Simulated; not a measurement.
**TiGa under changes of volume**

One of the cells (15.451 Å³/atom); the others are scaled copies at fixed shape and fractional positions:

```
CELL_PARAMETERS angstrom
2.79596 0.00000 0.00000
0.00000 2.79596 0.00000
0.00000 0.00000 3.95289
ATOMIC_POSITIONS crystal
Ga 0.00000 0.00000 0.00000
Ti 0.50000 0.50000 0.50000
```

The cell comes from a database or a generator and needn't be the stable form of this composition.

| Item | Value |
| --- | --- |
| Program | unnamed code |
| Functional | PBE |
| Potentials or basis | built-in PAW |
| Cutoff | 420 eV (not typed: the program's choice for these potentials) |
| k mesh | 9 × 9 × 7 |
| Occupations | fermi-dirac, width 0.05 eV |
| Spin | no spin polarisation |

```tsv
volume (Å³/atom)	energy over the lowest point (meV/atom)	pressure (GPa)
14.524	40.06	11.3
14.833	21.54	8.0
15.142	9.09	5.0
15.451	2.09	2.3
15.760	0.00	-0.1
16.069	2.36	-2.3
16.378	?	?
```

**Question.** What does the run at 16.378 Å³/atom give?

**Answer.** Energy over the lowest point 8.72 meV/atom; pressure -4.2 GPa.

Worked out: A Birch-Murnaghan fit of order 3 (a polynomial in V^(-2/3)) to the other rows has its minimum at 15.75 Å³/atom with B0 = V·E''(V) = 118 GPa and B' = 4.3 at fixed shape and positions, which overstates the stiffness. It gives 8.71 meV/atom at 16.378 Å³/atom, against the run's 8.72, and -dE/dV = -4.3 GPa, against -4.2.

Energies are extrapolated to zero smearing.

Run times: 7 timed runs behind this (PBE single point; inputs of 2 atoms) needed 0.94 to 1.3 s of wall time each (median 0.98 s), on 2 threads of Arm Neoverse V1. Launch command: `dft run input.yaml --threads 2 --pin off --max-ram 5120MiB --backend cpu --events-out ev --progress --plain --runs-dir out`. The hosts were shared, and the program was a development build.
